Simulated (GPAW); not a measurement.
**Nb3Au in GPAW: the effect of potentials**

The system is Nb3Au.

```xyz
8
Lattice="5.2150 0.0000 0.0000 0.0000 5.2150 0.0000 0.0000 0.0000 5.2150" Properties=species:S:1:pos:R:3 pbc="T T T"
Au    2.6075    2.6075    2.6075
Au    0.0000    0.0000    0.0000
Nb    0.0000    2.6075    1.3037
Nb    0.0000    2.6075    3.9112
Nb    2.6075    1.3037    0.0000
Nb    3.9112    0.0000    2.6075
Nb    2.6075    3.9112    0.0000
Nb    1.3037    0.0000    2.6075
```

Alike in all runs:

- Program: GPAW 26.7.0
- Task: single point
- Functional: LDA
- Cutoff: 600 eV
- Basis: pw
- k mesh: 5 × 5 × 5
- Occupations: fermi-dirac, width 0.05 eV
- Spin: no spin polarisation

```tsv
potentials	pressure (GPa)
GPAW stock	-8.4
GPAW stock, other valence	?
PAW data sets made by gpaw-setup for the functional	-8.4
JTH PAW 2.0	-8.6
```

What does the run with potentials GPAW stock, other valence give?

Pressure -6.9 GPa.

Caveats: with these Cu and Au data sets, volumes or pressures lay over 1.5 % or 2 GPa off other programs in two to four cells of ten (some runs); the program truncates these outside data sets (some runs).

The runs don't all hold the same shells in valence.

Time and hardware: 4 timed runs behind this (LDA single point; inputs of 8 atoms) took 2 to 3.1 min of wall time each, on one thread of Arm Neoverse V1. The hosts were shared with other jobs.
